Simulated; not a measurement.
Input and command of a calculation (plane waves; scalar-relativistic PAW potentials unless the input names others):

```yaml
crystal:
  lattice:
    - [1.9164136394, 3.3193257918, 0.0]
    - [0.0, 0.0, 6.3183073868]
    - [5.7492409182, -3.3193257918, 0.0]
  atoms:
    - { symbol: Ga, position: [0.5, 0.5000601209, 0.1666666667] }
    - { symbol: Ga, position: [1.0, 0.5000601209, 0.6666666667] }
    - { symbol: Ga, position: [0.5, 6.01209e-05, 0.8333333333] }
    - { symbol: Ga, position: [1.0, 6.01209e-05, 0.3333333333] }
    - { symbol: P, position: [0.5, 0.8739398791, 0.1666666667] }
    - { symbol: P, position: [1.0, 0.8739398791, 0.6666666667] }
    - { symbol: P, position: [0.5, 0.3739398791, 0.8333333333] }
    - { symbol: P, position: [1.0, 0.3739398791, 0.3333333333] }
basis:
  ecutwfc: 420
kpoints:
  mp_grid: { grid: [8, 4, 4] }
hamiltonian:
  xc: pbesol
scf:
  occupations: { method: gaussian, width: 0.02 }
  max_iter: 75
output:
  forces: true
  eigenvalues: true
  stress: true
relax:
  adjacent_minimum: "off"
  f_tol: 0.015
  max_steps: 2
  cell: { stress_tol: 0.15 }
```

```bash
dft run input.yaml --threads 1 --pin off --max-ram 2560MiB --backend cpu --events-out ev --progress --plain --runs-dir out
```

Abridged log:
```
The last accepted step is kept in <dir> (removed where the run ends without a failure and the disk answers)
Pseudopotentials: kind: paw
Pseudopotential: Ga, paw, valence charge 13, recommended cutoff 420 eV (normal)
Pseudopotential: P, paw, valence charge 5, recommended cutoff 420 eV (normal)
Functional definition: PBEsol
Crystal: 8 atoms, lattice volume = 160.768 Å³
Basis set: ecut = 420 eV, 3159 PW (Γ), exchange–correlation on 54×90×90 points (8 copies of the dense FFT grid, shifted against one another)
Bands: 44, of which v1, the nominal top of the filled ones, is band 36 counted from 1 (35 counted from 0)
Symmetry: 8 space group operations
Space group: P63mc (ITA 186), of the structure as read, at distance tolerance 5.4e-5 Å
k-points: 45 of 128 (time reversal used)
Initial density: superposition of atomic densities (neutral atoms: chi_scale 0, normalization atom), corrected by the library's trained network
Initial wavefunctions: pseudopotential atomic-orbital guess
Functional: x = pbesol(κ = 0.804, μ = 0.12345679), c = pbesol(β = 0.046)
SCF iter   1: F=—  HF=-17936.185047 eV  |F-HF|=—  |Δ(HF+E_count)|=         —  Δρ=4.42e-3  dr2=5.11e-2  ethr=1.77e-3  ⟨swp⟩=8.1  Hψ=9131  notcnv=0
SCF iter   2: F=—  HF=-17936.162831 eV  |F-HF|=—  |Δ(HF+E_count)|=   2.22e-2  Δρ=2.21e-3  dr2=1.01e-2  ethr=7.10e-5  ⟨swp⟩=2.6  Hψ=3298  notcnv=0  defer=149
SCF iter   3: F=—  HF=-17936.161123 eV  |F-HF|=—  |Δ(HF+E_count)|=   1.71e-3  Δρ=9.23e-4  dr2=1.01e-3  ethr=1.41e-5  ⟨swp⟩=2.0  Hψ=3662  notcnv=0  defer=149
SCF iter   4: F=—  HF=-17936.160313 eV  |F-HF|=—  |Δ(HF+E_count)|=   8.10e-4  Δρ=3.27e-4  dr2=2.67e-4  ethr=1.41e-6  ⟨swp⟩=2.0  Hψ=3628  notcnv=0  defer=149
SCF iter   5: F=—  HF=-17936.160398 eV  |F-HF|=—  |Δ(HF+E_count)|=   8.54e-5  Δρ=1.05e-4  dr2=2.80e-5  ethr=3.71e-7  ⟨swp⟩=3.0  Hψ=2931  notcnv=0  defer=149
SCF iter   6: F=—  HF=-17936.160409 eV  |F-HF|=—  |Δ(HF+E_count)|=   1.13e-5  Δρ=1.91e-5  dr2=6.84e-7  ethr=3.88e-8  ⟨swp⟩=2.0  Hψ=3458  notcnv=0  defer=149
SCF iter   7: F=-17936.160411 eV  HF=-17936.160411 eV  |F-HF|=2.71e-8  |Δ(HF+E_count)|=   1.26e-6  Δρ=3.67e-6  dr2=2.88e-8  ethr=1.39e-10  ⟨swp⟩=11.4  Hψ=9114  notcnv=0
SCF 1 converged in 7 iterations: F = -17936.160411 eV  dr2 = 2.88e-8
relax step   1: F+E_penalty+E_count = -17936.16041078 eV  Δ(F+E_penalty+E_count) = +0.000e0 eV  max|allowed force component| = 9.365e-4 eV/Å  Δτ_max = 0.0000 Å  P = -0.002 GPa  Ω = 160.768 Å³  (7 SCF iters, dr2 threshold 1.00e-7 eV, accepted)
Initial density: handed on by an earlier stage of this run
Initial wavefunctions: pseudopotential atomic-orbital guess (no wavefunctions were taken with the density)
SCF iter   1: F=—  HF=-17936.160414 eV  |F-HF|=—  |Δ(HF+E_count)|=         —  Δρ=3.95e-6  dr2=3.28e-8  ethr=9.91e-7  ⟨swp⟩=3.2  Hψ=13576  notcnv=0
SCF iter   2: F=—  HF=-17936.160411 eV  |F-HF|=—  |Δ(HF+E_count)|=   3.69e-6  Δρ=2.49e-6  dr2=1.23e-8  ethr=4.55e-11  ⟨swp⟩=4.0  Hψ=5466  notcnv=0
SCF iter   3: F=—  HF=-17936.160411 eV  |F-HF|=—  |Δ(HF+E_count)|=   1.60e-8  Δρ=1.74e-6  dr2=4.13e-9  ethr=1.70e-11  ⟨swp⟩=2.0  Hψ=3579  notcnv=0
SCF iter   4: F=-17936.160411 eV  HF=-17936.160411 eV  |F-HF|=6.40e-10  |Δ(HF+E_count)|=  4.22e-10  Δρ=5.73e-7  dr2=6.53e-10  ethr=1.00e-12  ⟨swp⟩=4.8  Hψ=8938  notcnv=0
SCF 2 converged in 4 iterations: F = -17936.160411 eV  dr2 = 6.53e-10
SCF converged after 4 iterations
Free energy (F): -17936.160411 eV
Harris-Foulkes:  -17936.160411 eV  (|F-HF|=6.40e-10)
Internal energy: -17936.160411 eV  (E = F + TS)
E sigma→0 (E₀):  -17936.160411 eV
Fermi energy:    7.832076 eV
--- Forces (eV/Å), atoms counted from 1 ---
  atom   1  Ga    -0.00093707     0.00054102    -0.00002939
  atom   2  Ga    -0.00093707     0.00054102    -0.00002939
  atom   3  Ga     0.00093707    -0.00054102    -0.00002939
  atom   4  Ga     0.00093707    -0.00054102    -0.00002939
  atom   5  P     -0.00051231     0.00029578     0.00003041
  atom   6  P     -0.00051231     0.00029578     0.00003041
  atom   7  P      0.00051231    -0.00029578     0.00003041
  atom   8  P      0.00051231    -0.00029578     0.00003041
--- Stress (GPa, compression-positive) ---
       -0.003801       0.012316       0.000000
        0.012316       0.010420       0.000000
        0.000000       0.000000      -0.013063
  P = ⅓ Tr σ = -0.0021 GPa (-0.021 kbar)
--- Relaxed structure (1 steps of the walk, 1 accepted, 1 SCFs on fresh bases) ---
  F+E_penalty+E_count = -17936.16041079 eV   max|allowed force component| = 9.371e-4 eV/Å   (the final SCF, on the basis selected at the relaxed cell)
  cell:  # Å, volume = 160.7681 Å³
    - [1.91641363, 3.31932579, 0.0]
    - [0.0, 0.0, 6.3183073868]
    - [5.74924091, -3.31932579, 0.0]
  atoms:
    - { symbol: Ga, position: [0.5, 0.5000601209, 0.16666666] }
    - { symbol: Ga, position: [1.00000000, 0.5000601209, 0.6666666667] }
    - { symbol: Ga, position: [0.50000000, 6.01209000e-5, 0.8333333333] }
    - { symbol: Ga, position: [1.0, 6.01209000e-5, 0.3333333333] }
    - { symbol: P, position: [0.5, 0.87393987, 0.16666666] }
    - { symbol: P, position: [1.00000000, 0.87393987, 0.6666666667] }
    - { symbol: P, position: [0.50000000, 0.37393987, 0.8333333333] }
    - { symbol: P, position: [1.0, 0.37393987, 0.3333333333] }
```

One setting here is unusual or wrong in general: too few relaxation steps (relax.max_steps: 60 → 2). For this cell it did little harm to the result: the run converged in 11 SCF iterations over all its steps (reference: 11) with an energy at zero smearing within 0.01 meV/atom of the reference's, a relaxed volume of 20.10 Å³/atom, pressure 0.00 GPa, largest force 0.001 eV/Å, gap on the mesh 1.29 eV. A reference run from the same start on usual settings converged, and the end of its own relaxation has a relaxed volume of 20.10 Å³/atom, pressure 0.00 GPa, largest force 0.001 eV/Å, gap on the mesh 1.29 eV.

The run took 67 s on 1 thread of Intel(R) Xeon(R) Platinum 8259CL CPU @ 2.50GHz (Skylake/Cascade Lake) (shared host), peak memory 0.54 GiB.